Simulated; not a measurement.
## Rh under changes of volume

One of the cells (14.302 Å³/atom); the others are scaled copies at fixed shape and fractional positions:

```
Rh
1.0
     2.73098    0.00000    0.00000
    -1.36549    2.36510    0.00000
     0.00000    0.00000    4.42849
Rh
2
Direct
  0.33333 0.66667 0.25000
  0.66667 0.33333 0.75000
```

This isn't the form of Rh at room conditions, which is fcc.

| Property | Result |
| --- | --- |
| Program | unnamed code |
| Functional | r2SCAN |
| Potentials or basis | all-electron LAPW, scalar-relativistic |
| Cutoff | 270 eV (chosen from the basis error) |
| Basis error allowed | 0.001 eV/atom |
| k mesh | 11 × 11 × 6 |
| Occupations | fermi-dirac, width 0.05 eV |
| Spin | no spin polarisation |

```tsv
volume (Å³/atom)	energy over the lowest point (meV/atom)	pressure (GPa)
13.444	6.76	7.1
13.730	0.00	0.8
14.016	?	?
14.302	16.84	-9.6
14.588	38.07	-13.8
14.874	66.45	-17.6
15.160	101.09	-20.9
```

Q: What does the run at 14.016 Å³/atom give?

A: Energy over the lowest point 3.78 meV/atom; pressure -4.7 GPa.

Worked out: A Birch-Murnaghan fit of order 3 (a polynomial in V^(-2/3)) to the other rows has its minimum at 13.76 Å³/atom with B0 = V·E''(V) = 280 GPa and B' = 5.2 at fixed shape and positions, which overstates the stiffness. It gives 3.78 meV/atom at 14.016 Å³/atom, against the run's 3.78, and -dE/dV = -4.8 GPa, against -4.7.

Energies are extrapolated to zero smearing.

Cost: 7 timed runs behind this (r2SCAN single point; inputs of 2 atoms) needed 19 to 21 s of wall time each (median 19 s), on one thread of Arm Neoverse V2. Launch command: `dft run input.yaml --threads 1 --pin off --max-ram 3072MiB --backend cpu --events-out ev --progress --plain --runs-dir out`. The hosts were shared, so the times are rough. The program was a development build.
